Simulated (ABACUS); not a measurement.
SbAs under changes of volume

One of the cells (26.599 Å³/atom); the others are scaled copies at fixed shape and fractional positions:

```
Sb As
1.0
     2.03271    1.17359    3.71659
    -2.03271    1.17359    3.71659
     0.00000   -2.34718    3.71659
Sb As
1 1
Cartesian
  0.0000 0.0000 8.5954
  0.0000 0.0000 2.5544
```

The cell is a database's computed one.

- Program: ABACUS 3.10.1
- Functional: PBEsol
- Potentials or basis: PseudoDojo NC SR 0.4.1 PBEsol standard
- Cutoff: 1143 eV
- Density cutoff: 4572 eV
- Basis: plane waves
- k mesh: 8 × 8 × 8
- Occupations: fermi-dirac, width 0.05 eV
- Spin: no spin polarisation

| volume (Å³/atom) | energy over the lowest point (meV/atom) | pressure (GPa) | largest force (eV/Å) |
| --- | --- | --- | --- |
| 25.003 | 6.89 | 2.5 | 0.528 |
| 25.535 | 1.01 | 1.0 | 0.381 |
| 26.067 | 0.00 | -0.4 | 0.245 |
| 26.599 | 3.37 | -1.7 | 0.120 |
| 27.131 | ? | ? | ? |
| 27.663 | 21.51 | -3.8 | 0.102 |
| 28.194 | 35.50 | -4.7 | 0.202 |

What does the run at 27.131 Å³/atom give?

Energy over the lowest point 10.68 meV/atom; pressure -2.8 GPa; largest force 0.005 eV/Å.

Worked out: A Birch-Murnaghan fit of order 3 (a polynomial in V^(-2/3)) to the other rows has its minimum at 25.92 Å³/atom with B0 = V·E''(V) = 66 GPa and B' = 4.2 at fixed shape and positions, which overstates the stiffness. It gives 10.67 meV/atom at 27.131 Å³/atom, against the run's 10.68, and -dE/dV = -2.8 GPa, against -2.8.

Energies are extrapolated to zero smearing.

Time and hardware: 7 timed runs behind this (PBEsol equation of state; inputs of 2 atoms) needed 20 to 24 s of wall time each (median 22 s), on 4 MPI ranks of Intel Xeon Platinum 8488C (Sapphire Rapids). Launch command: `OMP_NUM_THREADS=1 mpirun -np 4 abacus > log`. The hosts were shared with other jobs, which can slow a run.
